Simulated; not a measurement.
AlCu (C2/m), random displacements

All numbers below come from DFT PBEsol, scalar-relativistic, plane waves, PAW. The runs took a 420 eV cutoff, a Γ-centred 10×10×8 mesh and Gaussian smearing (0.15 eV). No spin polarisation. Energies are free energies at this smearing, counted from the undisturbed cell; pressure is positive in compression.

The starting cell (relaxed at this level; it needn't be the usual structure):

```
Al Cu
1.0
     5.97201   -2.02934    0.01331
     5.97201    2.02934    0.01331
    -3.90821    0.00000    5.60401
Al Cu
5 5
Direct
  0.50000 0.50000 0.50000
  0.15525 0.15525 0.85085
  0.84475 0.84475 0.14915
  0.37775 0.37775 0.76131
  0.62225 0.62225 0.23869
  0.00000 0.00000 0.00000
  0.25812 0.25812 0.27702
  0.74188 0.74188 0.72298
  0.10952 0.10952 0.44643
  0.89048 0.89048 0.55357
```

The atoms are displaced (Å, in the unstrained cell):

```csv
atom,ux,uy,uz
Al1,-0.104,-0.005,0.158
Al2,0.189,-0.607,0.218
Al3,0.174,-0.312,-0.055
Al4,0.090,0.294,-0.028
Al5,-0.422,0.475,-0.031
Cu6,0.033,-0.161,0.229
Cu7,-0.153,0.215,-0.445
Cu8,0.050,0.542,-0.213
Cu9,0.123,-0.229,0.384
Cu10,0.020,-0.213,-0.216
```

The cell is not strained.

(1) What are the energy change, the stress and the forces?

## Answers

(1) ΔE = 1285.4 meV/atom; stress (xx, yy, zz, yz, xz, xy; compression positive) (20.46, 51.57, 44.38, -22.72, 2.06, -9.76) GPa.
```tsv
atom	Fx (eV/Å)	Fy	Fz
Al1	-0.21	-2.03	-0.88
Al2	-3.02	2.02	0.33
Al3	0.06	-0.13	0.33
Al4	-0.30	-1.52	0.60
Al5	1.75	-11.68	4.29
Cu6	-2.85	9.23	-8.25
Cu7	2.15	1.69	4.72
Cu8	9.24	-20.35	11.80
Cu9	-6.62	20.23	-12.86
Cu10	-0.18	2.52	-0.08
```

Cost: 1 run of about 3.9 core-minutes, on Oxide Virtual Turin-like Processor (Zen 5) (shared hosts).